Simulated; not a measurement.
# YZn: frozen-core PAW against all-electron methods

```xyz
2
Lattice="0.0000 2.9630 2.9630 2.9630 0.0000 2.9630 2.9630 2.9630 0.0000" Properties=species:S:1:pos:R:3 pbc="T T T"
Y     0.0000    0.0000    0.0000
Zn    2.9630    2.9630    2.9630
```

Atoms are numbered in the order listed.

Structure from Materials Project entry mp-179 (possibly hypothetical), not relaxed further.

Spin polarisation is left out, and whether a magnetic state lies lower isn't shown here.

Levels of theory: DFT, PBEsol, PAW with the program's default frozen-core files, scalar-relativistic; DFT, PBEsol, all-electron LAPW, scalar-relativistic.

For PAW: a Γ-centred 11×11×11 k mesh, Fermi–Dirac smearing of 0.05 eV, cutoff 420 eV, no spin polarisation; the PAW files were made with PBE, and the program remakes their frozen cores for this functional. LAPW targets a basis error of 0.5 meV/atom. The runs share mesh, smearing and spin set-up. Plane-wave (PAW) pressures include the program's estimate of the Pulay term.

Stress and pressure are positive in compression.

Levels count from the Fermi level.

PAW results:

| quantity | PAW |
| --- | --- |
| pressure (GPa) | -2.57 |
| highest filled level at X (eV) | -0.818 |
| lowest empty level at X (eV) | 0.071 |
| highest filled level at U (eV) | -0.743 |
| lowest empty level at U (eV) | 1.032 |
| highest filled level at K (eV) | -0.743 |
| lowest empty level at K (eV) | 1.032 |

Task: What does full-potential LAPW give for the same quantities?

Result: 
```
                      quantity    LAPW
                pressure (GPa)   -2.57
highest filled level at X (eV)  -0.818
  lowest empty level at X (eV)   0.071
highest filled level at U (eV)  -0.742
  lowest empty level at U (eV)   1.032
highest filled level at K (eV)  -0.742
  lowest empty level at K (eV)   1.032
```

Run times: of two timed runs behind this (inputs of 2 atoms), the shorter took 4.8 s of wall time and the longer 17 s, on one thread (processor not recorded). The program was a development build.
